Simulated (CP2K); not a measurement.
# SbAs (R3m) in CP2K: relaxation of cell and atoms with LDA

Aim: the relaxation of cell and atoms of SbAs with LDA.

All numbers are computed with CP2K 2026.2; they aren't measurements. Logs are shortened: lines on timing, memory, paths and dates and some standing lists are left out, and cuts for length are marked.

## (1) Starting point

Symmetry: R3m, No. 160, trigonal system. Conventional cell: a = 4.065 Å, b = 4.065 Å, c = 11.150 Å, α = 90.00°, β = 90.00°, γ = 120.00°. Sb (site symmetry 3m) has 3 As at 2.73 Å as nearest neighbours. As (site symmetry 3m) has 3 Sb at 2.73 Å as nearest neighbours.

The cell is a database's computed one.

## (2) Relaxation of cell and atoms, LDA

sbas_vcrelax.inp

```
&GLOBAL
  PROJECT sbas_vcrelax
  RUN_TYPE CELL_OPT
  PRINT_LEVEL LOW
&END GLOBAL
&FORCE_EVAL
  METHOD QS
  STRESS_TENSOR ANALYTICAL
  &DFT
    BASIS_SET_FILE_NAME BASIS_MOLOPT_UZH
    POTENTIAL_FILE_NAME GTH_POTENTIALS
    &MGRID
      CUTOFF 450
      REL_CUTOFF 60
      NGRIDS 4
    &END MGRID
    &QS
      METHOD GPW
      EPS_DEFAULT 1.0E-10
      EXTRAPOLATION USE_PREV_P
    &END QS
    &KPOINTS
      SCHEME MONKHORST-PACK 6 6 6
      GAMMA_CENTERED T
    &END KPOINTS
    &SCF
      SCF_GUESS ATOMIC
      EPS_SCF 1.0E-6
      MAX_SCF 100
      ADDED_MOS 10
      CHOLESKY OFF
      EPS_EIGVAL 1.0E-7
      &DIAGONALIZATION ON
        ALGORITHM STANDARD
      &END DIAGONALIZATION
      &MIXING ON
        METHOD BROYDEN_MIXING
        ALPHA 0.4
        BETA 1.5
        NBUFFER 8
      &END MIXING
      &SMEAR ON
        METHOD FERMI_DIRAC
        ELECTRONIC_TEMPERATURE [K] 580.226
      &END SMEAR
    &END SCF
    &XC
      &XC_FUNCTIONAL
        &LDA_X
        &END LDA_X
        &LDA_C_PW
        &END LDA_C_PW
      &END XC_FUNCTIONAL
    &END XC
    &PRINT
      &KPOINTS ON
      &END KPOINTS
      &MULLIKEN ON
        &EACH
          CELL_OPT 0
        &END EACH
        ADD_LAST NUMERIC
      &END MULLIKEN
      &MO ON
        ENERGIES T
        OCCUPATION_NUMBERS T
        &EACH
          QS_SCF 0
          CELL_OPT 0
        &END EACH
        ADD_LAST NUMERIC
      &END MO
    &END PRINT
  &END DFT
  &SUBSYS
    &CELL
      A 4.3957148216 0.0000000000 0.0000000000
      B 2.5157354011 3.6046337101 0.0000000000
      C 2.5157354011 1.3120697307 3.3573586651
      PERIODIC XYZ
    &END CELL
    &COORD
      SCALED
      Sb  0.7709015900 0.7709015900 0.7709015900
      As  0.2291004100 0.2291004100 0.2291004100
    &END COORD
    &KIND Sb
      BASIS_SET TZVP-MOLOPT-PBE-GTH-q5
      POTENTIAL GTH-PADE-q5
    &END KIND
    &KIND As
      BASIS_SET TZVP-MOLOPT-PBE-GTH-q5
      POTENTIAL GTH-PADE-q5
    &END KIND
    &PRINT
      &ATOMIC_COORDINATES ON
      &END ATOMIC_COORDINATES
      &CELL ON
      &END CELL
    &END PRINT
  &END SUBSYS
  &PRINT
    &FORCES ON
    &END FORCES
    &STRESS_TENSOR ON
    &END STRESS_TENSOR
  &END PRINT
&END FORCE_EVAL
&MOTION
  &CELL_OPT
    OPTIMIZER CG
    MAX_ITER 40
    MAX_FORCE [eV*angstrom^-1] 0.01
    RMS_FORCE [eV*angstrom^-1] 0.01
    MAX_DR 1.0E-2
    RMS_DR 1.0E-2
    EXTERNAL_PRESSURE [bar] 0.0
    PRESSURE_TOLERANCE [bar] 200
  &END CELL_OPT
  &PRINT
    &TRAJECTORY ON
    &END TRAJECTORY
    &CELL ON
    &END CELL
    &FORCES ON
    &END FORCES
    &STRESS ON
    &END STRESS
    &RESTART OFF
    &END RESTART
    &RESTART_HISTORY OFF
    &END RESTART_HISTORY
  &END PRINT
&END MOTION
```

Potentials or basis: GTH_POTENTIALS Sb GTH-PADE-q5, As GTH-PADE-q5; TZVP-MOLOPT-PBE-GTH basis.

The run is started by

```bash
$ OMP_NUM_THREADS=2 cp2k.psmp -i sbas_vcrelax.inp -o sbas_vcrelax.out
```

sbas_vcrelax.out:

```text

 CP2K| version string:                                       CP2K version 2026.2
 CP2K| Input file name                                          sbas_vcrelax.inp

 GLOBAL| Force Environment number                                              1
 GLOBAL| Basis set file name                                    BASIS_MOLOPT_UZH
 GLOBAL| Potential file name                                      GTH_POTENTIALS
 GLOBAL| MM Potential file name                                     MM_POTENTIAL
 GLOBAL| Coordinate file name                                      __STD_INPUT__
 GLOBAL| Method name                                                        CP2K
 GLOBAL| Project name                                               sbas_vcrelax
 GLOBAL| Run type                                                       CELL_OPT
 GLOBAL| FFT library                                                       FFTW3
 GLOBAL| Diagonalization library                                       ScaLAPACK
[... 5 lines left out ...]
 GLOBAL| Total number of message passing processes                             1
 GLOBAL| Number of threads for this process                                    2
 GLOBAL| CPU model name                          Intel(R) Xeon(R) Platinum 8488C

 CELL| Volume [angstrom^3]:                                            53.197153
 CELL| Vector a [angstrom]:       4.396     0.000     0.000   |a| =     4.395715
 CELL| Vector b [angstrom]:       2.516     3.605     0.000   |b| =     4.395715
 CELL| Vector c [angstrom]:       2.516     1.312     3.357   |c| =     4.395715
 CELL| Angle (b,c), alpha [degree]:                                    55.088154
 CELL| Angle (a,c), beta  [degree]:                                    55.088154
 CELL| Angle (a,b), gamma [degree]:                                    55.088154
 CELL| Numerically orthorhombic:                                              NO
 CELL| Periodicity                                                           XYZ

 CELL_REF| Volume [angstrom^3]:                                        53.197153
 CELL_REF| Vector a [angstrom     4.396     0.000     0.000   |a| =     4.395715
 CELL_REF| Vector b [angstrom     2.516     3.605     0.000   |b| =     4.395715
 CELL_REF| Vector c [angstrom     2.516     1.312     3.357   |c| =     4.395715
 CELL_REF| Angle (b,c), alpha [degree]:                                55.088154
 CELL_REF| Angle (a,c), beta  [degree]:                                55.088154
 CELL_REF| Angle (a,b), gamma [degree]:                                55.088154
 CELL_REF| Numerically orthorhombic:                                          NO
 CELL_REF| Periodicity                                                       XYZ
[... 9 lines left out ...]
 TOTAL NUMBERS AND MAXIMUM NUMBERS

  Total number of            - Atomic kinds:                                   2
                             - Atoms:                                          2
                             - Shell sets:                                     2
                             - Shells:                                        14
                             - Primitive Cartesian functions:                  8
                             - Cartesian basis functions:                     36
                             - Spherical basis functions:                     34

[... 262 lines left out ...]
 OPT| Maximum step size                                             0.0012732454
 OPT| Convergence limit for maximum step size                       0.0100000000
 OPT| Maximum step size is converged                                         YES
 OPT|
 OPT| RMS step size                                                 0.0007915530
 OPT| Convergence limit for RMS step size                           0.0100000000
 OPT| RMS step size is converged                                             YES
 OPT|
 OPT| Maximum gradient                                              0.0001182548
 OPT| Convergence limit for maximum gradient                        0.0001944691
 OPT| Maximum gradient is converged                                          YES
 OPT|
 OPT| RMS gradient                                                  0.0000735168
 OPT| Convergence limit for RMS gradient                            0.0001944691
 OPT| RMS gradient is converged                                              YES
 OPT|
 OPT| Pressure deviation [bar]                                    -94.5497493122
 OPT| Pressure tolerance [bar]                                    200.0000000000
 OPT| Pressure is converged                                                  YES
 OPT| **************************************************************************

 *******************************************************************************
 ***                    GEOMETRY OPTIMIZATION COMPLETED                      ***
 *******************************************************************************

 write_final_structure: Optimization converged, writing XYZ file gladly:
  sbas_vcrelax-FINAL-1_12.xyz

 write_final_structure: Optimization converged, writing CIF file gladly:
  sbas_vcrelax-FINAL-1_12.cif

 write_final_structure: Done!

                    Reevaluating energy at the minimum

 CELL| Volume [angstrom^3]:                                            49.705546
 CELL| Vector a [angstrom]:       4.237     0.000     0.000   |a| =     4.236631
 CELL| Vector b [angstrom]:       2.323     3.541     0.000   |b| =     4.235478
 CELL| Vector c [angstrom]:       2.323     1.252     3.313   |c| =     4.235500
 CELL| Angle (b,c), alpha [degree]:                                    56.767540
 CELL| Angle (a,c), beta  [degree]:                                    56.736935
 CELL| Angle (a,b), gamma [degree]:                                    56.735761
 CELL| Numerically orthorhombic:                                              NO
 CELL| Periodicity                                                           XYZ

 Extrapolation method: previous_p

 Number of electrons:                                                         10
 Number of occupied orbitals:                                                  5
 Number of molecular orbitals:                                                15

 Number of orbital functions:                                                 34
 Number of independent orbital functions:                                     34
[... 310 lines left out ...]
 MO|      4               0.098586               2.682652               2.000000
 MO|      5               0.148269               4.034608               2.000000
 MO|      6               0.275745               7.503396               0.000000
 MO|      7               0.313028               8.517919               0.000000
 MO|      8               0.331171               9.011622               0.000000
 MO|      9               0.403695              10.985087               0.000000
 MO|     10               0.545619              14.847056               0.000000
 MO|     11               0.570075              15.512541               0.000000
 MO|     12               0.627383              17.071966               0.000000
 MO|     13               0.655302              17.831683               0.000000
 MO|     14               0.757509              20.612875               0.000000
 MO|     15               0.827832              22.526458               0.000000
 MO| Sum:                                                              10.000000
 MO| E(Fermi):            0.211558 a.u.          5.756777 eV

 [... the levels of further k-points ...]

 !-----------------------------------------------------------------------------!
                     Mulliken Population Analysis

 #  Atom  Element  Kind  Atomic population                           Net charge
       1     Sb       1          5.087401                             -0.087401
       2     As       2          4.912599                              0.087401
 # Total charge                             10.000000                 -0.000000

 !-----------------------------------------------------------------------------!

 ENERGY| Total FORCE_EVAL ( QS ) energy [hartree]            -11.982395490136545
```

Run time: 12 min. Hardware: 2 threads of Intel Xeon Platinum 8488C (Sapphire Rapids), shared host; peak memory 0.36 GiB.

What came out:

```
Free energy                            : -326.0576 eV
Relaxed volume                         : 24.85 Å³/atom
Relaxed cell                           : a = 4.237 Å, b = 4.235 Å, c = 4.236 Å, α = 56.77°, β = 56.74°, γ = 56.74°
Space group after relaxing (to 0.05 Å) : R3m (No. 160)
Pressure after relaxing                : 0.0 GPa
Band gap on the k mesh                 : none (metal or under the smearing width)
Mulliken charges                       : Sb -0.09; As +0.09 e
```

Forces on the atoms (eV/Å):
```
Sb   0.000  0.002  0.001
As   0.000 -0.002 -0.001
```

Step by step:
```
step  energy change (eV)  largest force (eV/Å)  volume (Å³)
   1              0.0000                0.2309        51.63
   2             -0.0072                0.0011        50.66
   3             -0.0144                0.1067        50.63
   4             -0.0166                0.0465        50.35
   5             -0.0177                0.0452        50.09
   6             -0.0189                0.0481        49.77
   7             -0.0199                0.0409        49.76
   8             -0.0204                0.0266        49.89
   9             -0.0210                0.0261        49.93
  10             -0.0213                0.0066        49.83
  11             -0.0213                0.0066        49.72
  12             -0.0213                0.0023        49.71
  13             -0.0213                0.0023        49.71
```

Final structure:
```yaml
crystal:
  lattice:
    - [4.23664, 0.00000, 0.00000]
    - [2.32317, 3.54149, 0.00000]
    - [2.32311, 1.25215, 3.31282]
  atoms:
    - { symbol: Sb, position: [0.76829, 0.76796, 0.76795] }
    - { symbol: As, position: [0.23171, 0.23204, 0.23205] }
```

Levels at points of the mesh, in eV from the Fermi level:
| k point | band 1 | band 2 | band 3 | band 4 | band 5 | band 6 | band 7 | band 8 | band 9 | band 10 |
| --- | --- | --- | --- | --- | --- | --- | --- | --- | --- | --- |
| (0.00, 0.00, 0.00) | -14.08 | -5.30 | -2.24 | -1.96 | -1.96 | 2.29 | 3.15 | 3.15 | 6.64 | 6.66 |
| (0.00, 0.00, 0.50) | -11.72 | -10.26 | -2.30 | -2.17 | -0.49 | -0.19 | 0.47 | 0.74 | 9.51 | 10.27 |
| (0.00, 0.50, 0.00) | -11.72 | -10.26 | -2.30 | -2.17 | -0.49 | -0.19 | 0.47 | 0.74 | 9.51 | 10.27 |
| (0.00, 0.50, 0.50) | -11.58 | -8.65 | -5.96 | -4.09 | -4.01 | 1.79 | 5.50 | 6.65 | 7.21 | 10.31 |
| (0.50, 0.00, 0.00) | -11.72 | -10.26 | -2.30 | -2.16 | -0.50 | -0.20 | 0.47 | 0.74 | 9.50 | 10.26 |
| (0.50, 0.00, 0.50) | -11.59 | -8.65 | -5.96 | -4.09 | -4.00 | 1.80 | 5.51 | 6.65 | 7.20 | 10.31 |
| (0.50, 0.50, 0.00) | -11.59 | -8.65 | -5.96 | -4.09 | -4.00 | 1.80 | 5.51 | 6.65 | 7.20 | 10.31 |
| (0.50, 0.50, 0.50) | -12.51 | -9.69 | -1.61 | -1.60 | -0.62 | 0.35 | 0.36 | 1.43 | 8.72 | 10.76 |

Caveat: Mulliken charges move with the basis; the printed path begins after the first move; the basis of atomic orbitals isn't converged, which shifts pressures, moduli and gaps. The run has no spin-orbit coupling, so splittings on Sb are missing.
